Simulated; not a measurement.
Write the native input for the program that does the following.

```
Task                : density of states
Functional          : LDA
Potentials or basis : all-electron LAPW, scalar-relativistic
Cutoff              : 163 eV (chosen from the basis error)
Basis error allowed : 0.001 eV/atom
k mesh              : 7 × 7 × 7
Occupations         : fermi-dirac, width 0.05 eV
Spin                : no spin polarisation
Hubbard terms       : La f U = 4 eV
```

The system is LaBi.

```
CELL_PARAMETERS angstrom
0.00000 3.28250 3.28250
3.28250 0.00000 3.28250
3.28250 3.28250 0.00000
ATOMIC_POSITIONS crystal
Bi 0.50000 0.50000 0.50000
La 0.00000 0.00000 0.00000
```

These files were run (other wordings do the same):

input.yaml

```yaml
crystal:
  lattice:
    - [0.0, 3.2825, 3.2825]
    - [3.2825, 0.0, 3.2825]
    - [3.2825, 3.2825, 0.0]
  atoms:
    - { symbol: Bi, position: [0.5, 0.5, 0.5] }
    - { symbol: La, position: [0.0, 0.0, 0.0] }
kpoints:
  mp_grid: { grid: [7, 7, 7] }
scf:
  occupations: { method: fermi_dirac, width: 0.05 }
hamiltonian:
  xc: lda
  pseudopotentials: { kind: all_electron, lapw: { basis_error: 0.001 } }
  hubbard:
    sites: [{ species: La, l: f, u_eff: 4 }]
    double_counting: fll
    projectors: ortho-atomic
output:
  forces: true
  stress: true
  eigenvalues: true
  dos: { projected: false, de: 0.1, e_range: [-20, 6] }
```

Potentials or basis: all-electron LAPW, scalar-relativistic.

Launch:

```sh
$ dft run input.yaml --threads 2 --pin off --max-ram 6144MiB --backend cpu --events-out ev --progress --plain --runs-dir out
```

It gave:

The pressure is -1.2 GPa. The band gap on the k mesh is none (metal or under the smearing width).

Caveat: U is the effective U less J, on atomic orbitals that reach past the spheres; spin-orbit coupling is left out, which moves the levels of the heavy elements; U without spin polarisation on a metal has little footing; the U is typed as a test and isn't derived for this compound.

Run time: 4.9 s on 2 threads of Arm Neoverse V2 (shared host), peak memory 0.31 GiB.
